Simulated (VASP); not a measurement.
# CuCl (R3m) in VASP: further runs

The runs below take CuCl through single point, relaxation of cell and atoms, with PBEsol.

All numbers are computed with VASP 6.6.1; they aren't measurements. Logs are shortened: lines on timing, memory, paths and dates and some standing lists are left out, and cuts for length are marked.

### 1 Starting point

It takes space group F-43m (No. 216, cubic). Conventional cell: a = 5.290 Å, b = 5.290 Å, c = 5.290 Å, α = 90.00°, β = 90.00°, γ = 90.00°. Cu (site symmetry -43m) has 4 Cl at 2.29 Å as nearest neighbours. Cl (site symmetry -43m) has 4 Cu at 2.29 Å as nearest neighbours.

The cell is a database's computed one.

### 2 Single point, PBEsol

Contents of INCAR:

```
SYSTEM = CuCl
ALGO     = Normal         ! electronic algorithm
EDIFF    = 1E-6           ! SCF threshold, eV
ENCUT    = 520            ! plane-wave cutoff, eV
GGA      = PS             ! functional
ISIF     = 2              ! what is computed and relaxed
ISMEAR   = 0              ! smearing method
LASPH    = .True.         ! aspherical terms in the spheres
LCHARG   = .True.         ! write CHGCAR
LELF     = .True.         ! ELF
LREAL    = .False.        ! projectors in reciprocal space
LVHAR    = .True.       
LWAVE    = .False.        ! write WAVECAR
NBANDS   = 16             ! bands
NELM     = 100            ! most SCF steps
PREC     = Accurate       ! precision mode
SIGMA    = 0.05           ! smearing width, eV
```

Contents of KPOINTS:

```
k-points
0
Gamma
  12 12 12
  0 0 0
```

Contents of POSCAR:

```
CuCl
1.0
    1.8716341408      1.0805884750      3.0499853389
   -1.8716341408      1.0805884750      3.0499853389
    0.0000000000     -2.1611769500      3.0499853389
Cu Cl
1 1
Direct
    0.0087878127      0.0087878127      0.0087878127
    0.7582108573      0.7582108573      0.7582108573
```

Potentials or basis: VASP PAW PBE potentials, release 64 (Cu, Cl).

On the command line:

```sh
$ cat potpaw_PBE.64/Cu/POTCAR potpaw_PBE.64/Cl/POTCAR > POTCAR
$ mpirun -np 1 vasp_std > vasp.out
```

OUTCAR:

```text
SYSTEM = CuCl
   EDIFF = 1E-6
   ENCUT = 520
   GGA = PS
   ISIF = 2
   ISMEAR = 0
   LASPH = .True.
   LREAL = .False.
   NELM = 100
   PREC = Accurate

 ion  position               nearest neighbor table
   1  0.009  0.009  0.009-   2 2.29   2 2.29   2 2.29   2 2.29
   2  0.758  0.758  0.758-   1 2.29   1 2.29   1 2.29   1 2.29

  LATTYP: Found a trigonal (rhomboedric) cell.
 ALAT       =     3.7380605101
 COS(alpha) =     0.4986058548

  Lattice vectors:

 A1 = (   1.8716341408,   1.0805884750,   3.0499853389)
 A2 = (  -1.8716341408,   1.0805884750,   3.0499853389)
 A3 = (   0.0000000000,  -2.1611769500,   3.0499853389)

Analysis of symmetry for initial positions (statically):
=====================================================================
 Subroutine PRICEL returns:
 Original cell was already a primitive cell.

 Routine SETGRP: Setting up the symmetry group for a
 trigonal (rhombohedral) supercell.

 Subroutine GETGRP returns: Found  6 space group operations
 (whereof  6 operations were pure point group operations)
 out of a pool of 12 trial point group operations.

The static configuration has the point symmetry C_3v.

Analysis of symmetry for dynamics (positions and initial velocities):
=====================================================================
 Subroutine PRICEL returns:
 Original cell was already a primitive cell.

 Routine SETGRP: Setting up the symmetry group for a
 trigonal (rhombohedral) supercell.

 Subroutine GETGRP returns: Found  6 space group operations
 (whereof  6 operations were pure point group operations)
 out of a pool of 12 trial point group operations.

The dynamic configuration has the point symmetry C_3v.

 Subroutine INISYM returns: Found  6 space group operations
 (whereof  6 operations are pure point group operations),
 and found     1 'primitive' translations

----------------------------------------------------------------------------------------

                                     Primitive cell

  volume of cell :      37.0110

  direct lattice vectors                    reciprocal lattice vectors
     1.871634141  1.080588475  3.049985339     0.267146228  0.154236946  0.109290143
    -1.871634141  1.080588475  3.049985339    -0.267146228  0.154236946  0.109290143
     0.000000000 -2.161176950  3.049985339     0.000000000 -0.308473893  0.109290143

  length of vectors
     3.738060510  3.738060510  3.738060510     0.327262093  0.327262093  0.327262093

  position of ions in fractional coordinates (direct lattice)
     0.008787813  0.008787813  0.008787813
     0.758210857  0.758210857  0.758210857
[... 79 lines left out ...]
   EDIFFG = 0.1E-04   stopping-criterion for IOM
   NSW    =      0    number of steps for IOM
   IBRION =     -1    ionic relax: 0-MD 1-quasi-New 2-CG
   NFREE  =      0    steps in history (QN), initial steepest desc. (CG)
   ISIF   =      2    stress and relaxation
   ISYM   =      2    0-nonsym 1-usesym 2-fastsym
   POTIM  = 0.5000    time-step for ionic-motion
   TEBEG  =    0.0;   TEEND  =   0.0 temperature during run
   PSTRESS=    0.0 pullay stress
   NELECT =      18.0000    total number of electrons
   NUPDOWN=      -1.0000    fix difference up-down
   EMIN   =  10.00;   EMAX   =-10.00  energy-range for DOS
   EFERMI =   0.00;   METHOD = LEGACY
   ISMEAR =     0;   SIGMA  =   0.05  broadening in eV -4-tet -1-fermi 0-gaus
   EFERMI_NEDOS =   21; number of points for ismear=-14 and -15
   IALGO  =     38    algorithm
   IMIX   =      4    mixing-type and parameters
     AMIX     =   0.40;   BMIX     =  1.00
     AMIX_MAG =   1.60;   BMIX_MAG =  1.00
  volume/ion in A,a.u.               =      18.51       124.88
  Fermi-wavevector in a.u.,A,eV,Ry     =   1.287426  2.432882 22.551186  1.657465
  Thomas-Fermi vector in A             =   2.419441
   LORBIT       =      0    0 simple, 1 ext, 2 COOP (PROOUT), +10 PAW based schemes
   GGA     = PS    functional components
   LHFCALC =     F    Hartree Fock is set to
   AEXX    =    0.0000 exact exchange contribution
   IVDW    =     0    specifies the selected vdW correction
   LEPSILON=     F    determine dielectric tensor
   LRPA    =     F    only Hartree local field effects (RPA)
 non-spin polarized calculation
 Gauss-broadening in eV      SIGMA  =   0.05
  energy-cutoff  :      520.00
  volume of cell :       37.01
 maximum number of plane-waves:      1018
   NGX = 13   NGY = 13   NGZ = 13

 number of electron      17.9999987 magnetization

 Free energy of the ion-electron system (eV)
  ---------------------------------------------------
  ext. energy  EPLUGINS =         0.00000000
  ---------------------------------------------------
  free energy    TOTEN  =        -7.06123241 eV

  energy without entropy =       -7.06123241  energy(sigma->0) =       -7.06123241

 E-fermi :   4.6504     XC(G=0): -10.0012

 val. band max:        4.4384851318   @ k =   0.0000   0.0000   0.0000
 cond. band min:       4.9934701330   @ k =   0.0000   0.0000   0.0000
 fundamental gap:      0.5549850012
 Fermi energy:         4.6503869949

 k-point     1 :       0.0000    0.0000    0.0000
  band No.  band energies     occupation
      1     -12.9135      2.00000
      2      -0.8043      2.00000
      3      -0.8043      2.00000
      4      -0.7866      2.00000
      5       2.6864      2.00000
      6       2.6864      2.00000
[... 433 lines left out ...]
      3      -1.1431      2.00000
      4      -0.7675      2.00000
      5       2.6279      2.00000
      6       2.7235      2.00000
[... 8 lines left out ...]
     15      16.7504      0.00000
     16      18.2440      0.00000

 [... further k-points ...]

------------------------ aborting loop because EDIFF is reached ----------------------------------------

  FORCE on cell =-STRESS in cart. coord.  units (eV):
  Direction    XX          YY          ZZ          XY          YZ          ZX
  --------------------------------------------------------------------------------------
  -------------------------------------------------------------------------------------
  Total        0.0476929      0.0476929      0.0551221      0.0000000      0.0000000      0.0000000
  in kB        2.0645923      2.0645923      2.3861975      0.0000000      0.0000000      0.0000000
  external PRESSURE =       2.1717940 kB  Pullay stress =       0.0000000 kB

 VOLUME and BASIS-vectors are now :
 -----------------------------------------------------------------------------
  energy-cutoff  :      520.00
  volume of cell :       37.01
      direct lattice vectors                 reciprocal lattice vectors
     1.871634141  1.080588475  3.049985339     0.267146228  0.154236946  0.109290143
    -1.871634141  1.080588475  3.049985339    -0.267146228  0.154236946  0.109290143
     0.000000000 -2.161176950  3.049985339     0.000000000 -0.308473893  0.109290143

 POSITION                                       TOTAL-FORCE (eV/Angst)
 -----------------------------------------------------------------------------------
      0.00000      0.00000      0.08041         0.000000     -0.000000     -0.002394
      0.00000      0.00000      6.93760         0.000000      0.000000      0.002394
 -----------------------------------------------------------------------------------
    total drift:                               -0.000000      0.000000     -0.000054

  FREE ENERGIE OF THE ION-ELECTRON SYSTEM (eV)
  ---------------------------------------------------
  free  energy   TOTEN  =        -7.0612324086 eV

  energy  without entropy=       -7.0612324086  energy(sigma->0) =       -7.06123241
```

OSZICAR:

```text
N       E                     dE             d eps       ncg     rms          rms(c)
DAV:   1     0.113143179267E+03    0.11314E+03   -0.85259E+03  6104   0.142E+03
DAV:   2     0.159232098795E+01   -0.11155E+03   -0.10169E+03  6640   0.266E+02
DAV:   3    -0.712258190195E+01   -0.87149E+01   -0.85909E+01  7960   0.777E+01
DAV:   4    -0.732910021912E+01   -0.20652E+00   -0.20636E+00  7128   0.114E+01
DAV:   5    -0.733708237444E+01   -0.79822E-02   -0.79811E-02  8776   0.249E+00    0.641E+00
DAV:   6    -0.720302855446E+01    0.13405E+00   -0.22878E+00  6440   0.420E+01    0.378E+00
DAV:   7    -0.706460035758E+01    0.13843E+00   -0.63587E-01  6328   0.235E+01    0.197E+00
DAV:   8    -0.706238082309E+01    0.22195E-02   -0.19586E-02  9432   0.135E+00    0.634E-01
DAV:   9    -0.706114291587E+01    0.12379E-02   -0.44513E-03  7768   0.198E+00    0.502E-02
DAV:  10    -0.706121128850E+01   -0.68373E-04   -0.40402E-04  9800   0.289E-01    0.266E-02
DAV:  11    -0.706123443840E+01   -0.23150E-04   -0.39885E-05  9184   0.984E-02    0.153E-02
DAV:  12    -0.706123246085E+01    0.19776E-05   -0.38696E-06  8264   0.323E-02    0.667E-03
DAV:  13    -0.706123240859E+01    0.52260E-07   -0.17766E-06  5736   0.218E-02
   1 F= -.70612324E+01 E0= -.70612324E+01  d E =-.606272E-12
```

Wall time 81 s (1 thread of Intel Xeon Platinum 8488C (Sapphire Rapids), shared host); peak memory 0.24 GiB.

Results:

| Property | Result |
| --- | --- |
| Free energy | -7.0612 eV |
| Pressure | 0.2 GPa |
| Band gap on the k mesh | 0.55 eV, direct |

Forces in eV/Å, atoms in the order of the input:
```
Cu   0.000  0.000 -0.002
Cl   0.000  0.000  0.002
```

Levels at points of the mesh, in eV from the valence-band top:
```
           k point  band 6  band 7  band 8  band 9  band 10  band 11  band 12  band 13
(0.00, 0.00, 0.00)   -1.75   -0.01    0.00    0.00     0.55     6.67     6.67     6.70
(0.50, 0.00, 0.00)   -1.67   -1.61   -0.67   -0.66     2.93     6.97     7.13     7.14
(0.50, 0.50, 0.00)   -1.62   -1.54   -1.31   -1.31     3.26     4.53     9.02    11.38
(0.50, 0.50, 0.50)   -1.67   -1.60   -0.66   -0.66     2.91     6.98     7.11     7.11
```

Caveat: the PAW data sets were made with another functional, which shifts forces and pressure a little. As with any semilocal functional, this PBEsol gap is likely too small.

### 3 Single point, PBEsol

Contents of INCAR:

```
ALGO = Normal ; EDIFF = 1E-6
ENCUT = 520 ; GGA = PS
ISIF = 2 ; ISMEAR = 0
LASPH = True ; LCHARG = False
LREAL = False ; LWAVE = False
NBANDS = 16 ; NELM = 100
PREC = Accurate ; SIGMA = 0.02
```

Contents of KPOINTS:

```
k-points
0
Gamma
  12 12 12
```

POSCAR is that of step 2.

Potentials or basis: VASP PAW PBE potentials, release 64 (Cu, Cl).

On the command line:

```sh
$ cat potpaw_PBE.64/Cu/POTCAR potpaw_PBE.64/Cl/POTCAR > POTCAR
$ mpirun -np 1 vasp_std > vasp.out
```

It took 80 s on 1 thread of Intel Xeon Platinum 8488C (Sapphire Rapids), shared host; peak memory 0.23 GiB.

It converged, with:

| Quantity | Value |
| --- | --- |
| Free energy | -7.0612 eV |
| Pressure | 0.2 GPa |
| Band gap on the k mesh | 0.55 eV, direct |

Forces in eV/Å, atoms in the order of the input:
```
Cu   0.000  0.000 -0.002
Cl   0.000  0.000  0.002
```

Levels at points of the mesh, in eV from the valence-band top:
```
           k point  band 6  band 7  band 8  band 9  band 10  band 11  band 12  band 13
(0.00, 0.00, 0.00)   -1.75   -0.01    0.00    0.00     0.55     6.67     6.67     6.70
(0.50, 0.00, 0.00)   -1.67   -1.61   -0.67   -0.66     2.93     6.97     7.13     7.14
(0.50, 0.50, 0.00)   -1.62   -1.54   -1.31   -1.31     3.26     4.53     9.02    11.38
(0.50, 0.50, 0.50)   -1.67   -1.60   -0.66   -0.66     2.91     6.98     7.11     7.11
```

Caveat: the PAW data sets were made with another functional, which shifts forces and pressure a little. PBEsol gaps usually lie below the measured ones, often by a third to a half.

### 4 Relaxation of cell and atoms, PBEsol

This run uses another cell than the first one, of 19.20 Å³/atom, 1.038 times its volume.

Contents of INCAR:

```
PREC = Accurate ; ENCUT = 600
EDIFF = 1E-7 ; ISMEAR = 0
SIGMA = 0.02 ; LREAL = False
LASPH = True ; NELM = 100
ALGO = Fast ; ISIF = 3
LWAVE = False ; LCHARG = False
GGA = PS ; IBRION = 2
NSW = 100 ; EDIFFG = -0.005
```

Contents of KPOINTS:

```
Automatic mesh
0
Gamma
  12 12 12
```

Contents of POSCAR:

```
CuCl
1.0
    1.9052976451      1.1000241083      3.0543332198
   -1.9052976451      1.1000241083      3.0543332198
    0.0000000000     -2.2000482165      3.0543332198
Cu Cl
1 1
Direct
    0.0113060300      0.0113060300      0.0113060300
    0.7556926400      0.7556926400      0.7556926400
```

Potentials or basis: VASP PAW PBE potentials, release 64 (Cu, Cl).

On the command line:

```sh
$ cat potpaw_PBE.64/Cu/POTCAR potpaw_PBE.64/Cl/POTCAR > POTCAR
$ mpirun -np 1 vasp_std > vasp.out
```

OUTCAR:

```text
PREC = Accurate
   ENCUT = 600
   EDIFF = 1E-7
   ISMEAR = 0
   LREAL = False
   LASPH = True
   NELM = 100
   ISIF = 3
   GGA = PS
   IBRION = 2
   NSW = 100
   EDIFFG = -0.005

 ion  position               nearest neighbor table
   1  0.011  0.011  0.011-   2 2.31   2 2.31   2 2.31   2 2.34
   2  0.756  0.756  0.756-   1 2.31   1 2.31   1 2.31   1 2.34

  LATTYP: Found a trigonal (rhomboedric) cell.
 ALAT       =     3.7641949435
 COS(alpha) =     0.4875972604

  Lattice vectors:

 A1 = (   1.9052976451,   1.1000241083,   3.0543332198)
 A2 = (  -1.9052976451,   1.1000241083,   3.0543332198)
 A3 = (   0.0000000000,  -2.2000482165,   3.0543332198)

Analysis of symmetry for initial positions (statically):
=====================================================================
 Subroutine PRICEL returns:
 Original cell was already a primitive cell.

 Routine SETGRP: Setting up the symmetry group for a
 trigonal (rhombohedral) supercell.

 Subroutine GETGRP returns: Found  6 space group operations
 (whereof  6 operations were pure point group operations)
 out of a pool of 12 trial point group operations.

The static configuration has the point symmetry C_3v.

Analysis of symmetry for dynamics (positions and initial velocities):
=====================================================================
[... 344 lines left out ...]

 Free energy of the ion-electron system (eV)
  ---------------------------------------------------
  ext. energy  EPLUGINS =         0.00000000
  ---------------------------------------------------
  free energy    TOTEN  =        -7.06207105 eV

  energy without entropy =       -7.06207105  energy(sigma->0) =       -7.06207105

 E-fermi :   4.4692     XC(G=0):  -9.9756

 val. band max:        4.3833825825   @ k =   0.0000   0.0000   0.0000
 cond. band min:       4.9298948018   @ k =   0.0000   0.0000   0.0000
 fundamental gap:      0.5465122193
 Fermi energy:         4.4691709723

 k-point     1 :       0.0000    0.0000    0.0000
  band No.  band energies     occupation
      1     -12.9380      2.00000
      2      -0.8281      2.00000
      3      -0.8281      2.00000
      4      -0.8262      2.00000
      5       2.6520      2.00000
      6       2.6520      2.00000
      7       4.3825      2.00000
      8       4.3834      2.00000
      9       4.3834      2.00000
     10       4.9299      0.00000
     11      11.0632      0.00000
     12      11.0632      0.00000
     13      11.0654      0.00000
[... 354 lines left out ...]
  band No.  band energies     occupation
      1     -12.3494      2.00000
      2      -2.4509      2.00000
      3      -1.1725      2.00000
      4      -0.8031      2.00000
      5       2.5965      2.00000
      6       2.6882      2.00000
      7       2.8568      2.00000
      8       3.4287      2.00000
      9       3.6610      2.00000
     10       8.2019      0.00000
     11      10.2362      0.00000
     12      11.7574      0.00000
     13      12.1065      0.00000

 [... further k-points ...]

------------------------ aborting loop because EDIFF is reached ----------------------------------------

  FORCE on cell =-STRESS in cart. coord.  units (eV):
  Direction    XX          YY          ZZ          XY          YZ          ZX
  --------------------------------------------------------------------------------------
  -------------------------------------------------------------------------------------
  Total       -0.0072064     -0.0072064     -0.0076642      0.0000000     -0.0000000     -0.0000000
  in kB       -0.3103844     -0.3103844     -0.3301041      0.0000000     -0.0000000     -0.0000000
  external PRESSURE =      -0.3169576 kB  Pullay stress =       0.0000000 kB
[... 17 lines left out ...]
  FREE ENERGIE OF THE ION-ELECTRON SYSTEM (eV)
  ---------------------------------------------------
  free  energy   TOTEN  =        -7.0620710512 eV

  energy  without entropy=       -7.0620710512  energy(sigma->0) =       -7.06207105

 reached required accuracy - stopping structural energy minimisation
```

CONTCAR:

```text
CuCl
   1.00000000000000
     1.8735713603892683    1.0817069292822674    3.0591143717569111
    -1.8735713603892683    1.0817069292822674    3.0591143717569111
     0.0000000000000001   -2.1634138584660314    3.0591143717568570
  Cu              Cl
     1     1
Direct
     0.0085318860788826    0.0085318860788826    0.0085318860788827
     0.7584667839211168    0.7584667839211168    0.7584667839211167

  0.00000000E+00  0.00000000E+00  0.00000000E+00
  0.00000000E+00  0.00000000E+00  0.00000000E+00
```

Wall time 15 min (1 thread of Intel Xeon Platinum 8488C (Sapphire Rapids), shared host); peak memory 0.28 GiB.

What came out:

```yaml
Free_energy: -7.0621 eV
Relaxed_volume: 18.60 Å³/atom
Relaxed_cell: a = 3.747 Å, b = 3.747 Å, c = 3.747 Å, α = 60.01°, β = 60.01°, γ = 60.01°
Space_group_after_relaxing_to_0.05_Å: F-43m (No. 216)
Energy_gained_by_relaxing: 4.3 meV/atom
Ionic_steps: 16
Pressure_after_relaxing: 0.0 GPa
Band_gap_on_the_k_mesh: 0.55 eV, direct
```

The path:
```csv
step,energy change (eV),largest force (eV/Å),pressure (GPa),volume (Å³)
1,0.0000,0.0236,-1.86,38.41
2,-0.0077,0.0317,0.17,37.18
3,-0.0076,0.0312,-0.13,37.25
4,-0.0077,0.0313,-0.10,37.22
5,-0.0078,0.0277,-0.07,37.22
6,-0.0080,0.0162,-0.05,37.20
7,-0.0082,0.0092,-0.01,37.18
8,-0.0083,0.0044,0.01,37.18
9,-0.0085,0.0051,0.03,37.16
10,-0.0084,0.0251,0.09,37.13
11,-0.0085,0.0124,0.05,37.15
12,-0.0085,0.0104,0.04,37.17
13,-0.0085,0.0052,-0.13,37.25
14,-0.0086,0.0070,-0.09,37.22
15,-0.0086,0.0038,-0.05,37.21
16,-0.0086,0.0002,-0.03,37.20
```

Final structure:
```
CELL_PARAMETERS angstrom
1.87357 1.08171 3.05911
-1.87357 1.08171 3.05911
0.00000 -2.16341 3.05911
ATOMIC_POSITIONS crystal
Cu 0.00853 0.00853 0.00853
Cl 0.75847 0.75847 0.75847
```

Caveat: the PAW data sets were made with another functional, which shifts forces and pressure a little. A k mesh can miss the band edges.

### 5 The runs side by side

| task | cell | cutoff (eV) | smearing | gap on the mesh (eV) | pressure (GPa) |
| --- | --- | --- | --- | --- | --- |
| single point | R3m, 18.51 Å³/atom | 520 | gaussian 0.05 eV | 0.55 | 0.2 |
| single point | R3m, 18.51 Å³/atom | 520 | gaussian 0.02 eV | 0.55 | 0.2 |
| relaxation of cell and atoms | relaxed | 600 | gaussian 0.02 eV | 0.55 | 0.0 |

Alike in all rows: level PBEsol; potentials or basis VASP PAW PBE potentials, release 64 (Cu, Cl); no spin polarisation; k mesh 12 × 12 × 12.

Caveats: the PAW data sets were made with another functional, which shifts forces and pressure a little.

Total energies depend on the potentials used, so only differences within one code and one set of settings carry meaning.
